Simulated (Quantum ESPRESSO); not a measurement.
Runs of Quantum ESPRESSO 7.5 on CdS (Greenockite). Symmetry: P6_3mc, No. 186, hexagonal system. Conventional cell: a = 4.150 Å, b = 4.150 Å, c = 6.737 Å, α = 90.00°, β = 90.00°, γ = 120.00°. Cd (site symmetry 3m) has 4 S at 2.53 to 2.54 Å as nearest neighbours. Around S (site symmetry 3m) lie 4 Cd at 2.53 to 2.54 Å. 

```csv
level,smearing,share of exact exchange,q mesh for exact exchange,cutoff for exact exchange,SCF threshold,gap on the mesh (eV)
PBE0,fixed,0.1,2 × 2 × 1,1904.8 eV,1e-07 Ry,1.85
PBE0,fixed,0.05,2 × 2 × 1,1904.8 eV,1e-07 Ry,1.48
PBE,fermi-dirac 0.05 eV,-,-,-,8e-10 Ry,1.12
PBE0,fixed,0.5,2 × 2 × 1,1904.8 eV,1e-07 Ry,4.76
PBE0,fixed,0.35,2 × 2 × 1,1904.8 eV,1e-07 Ry,3.65
PBE0,fixed,0.15,2 × 2 × 1,1904.8 eV,1e-07 Ry,(b)
PBE0,fixed,0.25,2 × 2 × 1,1904.8 eV,1e-07 Ry,(a)
```

Alike in all rows: task single point; potentials or basis SG15 PBE 1.2; no spin polarisation; cell as given; k mesh 2 × 2 × 1; cutoff (eV) 952; the mesh is coarse, so values aren't converged.

Question: Fill in the values left out.

Answer: (a) 2.93; (b) 2.21.

Caveats: all runs use coarse meshes; the mesh is coarse for exact exchange, which widens gaps (some runs).

A k mesh can miss the band edges, and the runs leave out spin-orbit coupling on Cd.

Wall-clock times with 4 atoms in the input: PBE single point, 6.9 s; PBE0 single point (6 runs), 29 to 45 s each. They ran on 2 MPI ranks of Arm Neoverse V2. The times give a sense of scale, and aren't a controlled comparison. The hosts were shared with other jobs, which can slow a run.
